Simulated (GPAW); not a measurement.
A run of GPAW 26.7.0:

The input run.py:

```python
from ase import Atoms
from ase.calculators.mixing import SumCalculator
from ase.filters import FrechetCellFilter
from ase.io import write
from ase.optimize import LBFGS
from dftd3.ase import DFTD3
from gpaw import GPAW, PW, setup_paths

setup_paths.insert(0, '.')

atoms = Atoms(['Ti', 'S', 'S'],
              cell=[[3.412, 0.0, 0.0],
                    [-1.706, 2.9548786777, 0.0],
                    [0.0, 0.0, 5.695]],
              scaled_positions=[[0.0, 0.0, 0.0],
                                [0.6666666667, 0.3333333333, 0.75],
                                [0.3333333333, 0.6666666667, 0.25]],
              pbc=True)

calc = GPAW(mode=PW(600),
            xc='PBEsol',
            kpts={'size': (9, 9, 5), 'gamma': True},
            occupations={'name': 'fermi-dirac', 'width': 0.05},
            nbands=24,
            convergence={'density': 1e-05, 'forces': 0.0001},
            maxiter=150,
            txt='gpaw.txt')
atoms.calc = SumCalculator([calc, DFTD3(method='pbesol', damping='d3bj')])
opt = LBFGS(FrechetCellFilter(atoms), trajectory='relax.traj', logfile='-')
done = opt.run(fmax=0.05, steps=60)
calc.write('gs.gpw')
write('result.traj', atoms)
print('Converged:', done)
print('Cell:', atoms.cell.cellpar().round(4))
print('Volume:', round(atoms.get_volume(), 4))
print(atoms.get_scaled_positions().round(5))
```

Potentials or basis: PAW data sets generated in the run's folder for this functional, pw.

Command:

```bash
$ gpaw-setup -f PBEsol S Ti
$ OMP_NUM_THREADS=1 python run.py
```

Hardware: 1 thread of Arm Neoverse V2, on a shared host.

Q: How long does it take, and how much memory?

A: Wall time 4.3 min on 1 thread of Arm Neoverse V2 (shared host), peak memory 0.37 GiB. Counts: scf iterations 113, plane waves 1943, bands 24, k points 50, ion steps 10.
